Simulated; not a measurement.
# BaGe from LDA upwards

The starting cell is an entry of the Crystallography Open Database (1967):

```
CELL_PARAMETERS angstrom
2.52850 -5.97100 0.00000
2.52850 5.97100 0.00000
0.00000 0.00000 4.29900
ATOMIC_POSITIONS crystal
Ba 0.86000 0.14000 0.25000
Ba 0.14000 0.86000 0.75000
Ge 0.56400 0.43600 0.25000
Ge 0.43600 0.56400 0.75000
```

Atoms and cell were relaxed at zero pressure with plane-wave PAW DFT (one set of PAW datasets, made under PBE, for all functionals; 420 eV, r2SCAN 500 eV; 7×7×7 Γ-centred mesh, fermi-dirac occupations of width 0.100 eV; no spin polarisation, no spin-orbit coupling, no dispersion correction), keeping the symmetry (Cmcm, No. 63).

Problem. How do the functionals compare with each other and with the entry?

Solution. The relaxed conventional cells:

```tsv
functional	a (Å)	b (Å)	c (Å)	volume (Å³/atom)	formation energy (eV/atom)
LDA	4.916	11.857	4.175	30.42	-0.682
PBEsol	4.972	12.001	4.238	31.61	-0.660
PBE	5.062	12.223	4.343	33.59	-0.621
r2SCAN	5.069	12.109	4.320	33.15	-0.720
the entry	5.057	11.942	4.299	32.45	–
```

LDA gives the smallest volume and PBE the largest, 10.4 % more, the usual order, since LDA overbinds and PBE's gradient terms loosen the lattice. Against the entry's volume: LDA -6.3 %, PBEsol -2.6 %, PBE +3.5 %, r2SCAN +2.1 %; r2SCAN and PBEsol come about as near. The formation energies span 0.10 eV an atom, lowest under r2SCAN.

Caveats: each relaxation keeps the start's symmetry, so a distorted cell may lie lower; computed cells are at 0 K with fixed nuclei, while the entry holds thermal expansion, often some tenths of a per cent in volume and more in soft crystals; formation energies are at zero smearing against the elements' usual phases under the same functional, gases as free molecules, uncorrected.

Run times: 5 timed runs behind this (inputs of 4 atoms) needed 82 s to 2.9 min of wall time each (median 84 s), on 2 threads of Arm Neoverse N1. Launch command: `dft run input.yaml --threads 2 --pin off --max-ram 5632MiB --backend cpu --events-out ev --progress --plain --runs-dir out`. The hosts were shared with other jobs. The program was a development build.
